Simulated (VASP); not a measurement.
Write the native input for VASP 6.6.1 that does the following.

```yaml
Task: single point
Functional: PBEsol
Potentials_or_basis: VASP PAW PBE potentials, release 64 (Se, Ge)
Cutoff: 500 eV
k_mesh: 8 × 8 × 8
Occupations: gaussian, width 0.02 eV
Spin: no spin polarisation
Further_INCAR_settings: ALGO = Fast; EDIFF = 1e-06; NBANDS = 12
```

The structure of GeSe lies in POSCAR:

```
GeSe
1.0
    0.0000000000      2.8084536552      2.8084536552
    2.8084536552      0.0000000000      2.8084536552
    2.8084536552      2.8084536552      0.0000000000
Se Ge
1 1
Direct
    0.5000000000      0.5000000000      0.5000000000
    0.0000000000      0.0000000000      0.0000000000
```

Measurements of this composition are mostly on another form, of space group No. 62.

One way to write it, as run:

INCAR

```
PREC = Accurate ; ENCUT = 500
EDIFF = 1E-6 ; ISMEAR = 0
SIGMA = 0.02 ; LREAL = False
LASPH = True ; NELM = 60
ALGO = Fast ; ISIF = 2
LWAVE = False ; LCHARG = False
GGA = PS ; NBANDS = 12
```

KPOINTS

```
Automatic mesh
0
Gamma
  8 8 8
```

Potentials or basis: VASP PAW PBE potentials, release 64 (Se, Ge).

Command:

```sh
$ cat potpaw_PBE.64/Se/POTCAR potpaw_PBE.64/Ge/POTCAR > POTCAR
$ mpirun -np 1 vasp_std > vasp.out
```

Results of the run:

```yaml
Pressure: -1.7 GPa
Band_gap_on_the_k_mesh: 0.21 eV, direct
```

Caveat: the PAW data sets were made with another functional, which shifts forces and pressure a little.

Wall time 27 s on 1 thread of AMD EPYC 7571, with other jobs on the host, peak memory 0.13 GiB.
